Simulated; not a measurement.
**CuCl: strain energy, fitted**

CuCl, P6_3mc, a = 3.818 Å, c = 6.324 Å. This isn't the usual stable structure of the compound. The program: PBE, PAW, 420 eV, Γ-centred 12×12×6 mesh on 4 atoms, Gaussian smearing 0.02 eV; no spin polarisation. Series: biaxial strain in the a-b plane, c and atoms relaxed; x is the strain in per cent. y is the free energy over the unstrained cell, V0 = 19.959 Å³/atom.

```
x (%) y (meV/atom)
 -4.5             ?
 -3.0          6.69
 -1.5          1.75
  0.0          0.00
  1.5          1.82
  3.0          7.47
  4.5         16.95
```

Task: Fit y = c2 x² + c3 x³ to the other rows, turn c2 into a modulus, and predict the missing energy.

Result: Least squares on the rows shown. y = 0.78315 x² + 0.012339 x³. In eV per unit strain² c2 is 7.832; M is the biaxial modulus (E = M V0 ε²): 7.832 × 160.2 / (19.959) = 63 GPa. At x = -4.5 the fit asked for gives 14.73 meV/atom. The run gave 14.58 meV/atom, so the fit is 0.15 meV/atom too high, 0.88 % of the span of the series, against an rms of 0.05 meV/atom on the fitted rows. The row lies outside the fitted range. With a term in x⁴ added, a fit to the same known rows predicts 14.33 meV/atom, which misses by about as much or more on the other side: the known rows don't fix the higher terms.

Time and hardware: 14 of the runs behind this (inputs of 4 atoms) took 14 s to 2.3 min of wall time each (median 24 s), on one thread of Arm Neoverse V2 (where recorded). For example: PBE single point, 14 s; PBE cell relaxation (6 runs), 84 s to 2.3 min each. The times give a sense of scale, and aren't a controlled comparison. Some hosts were shared, so the times are rough. The program was a development build.
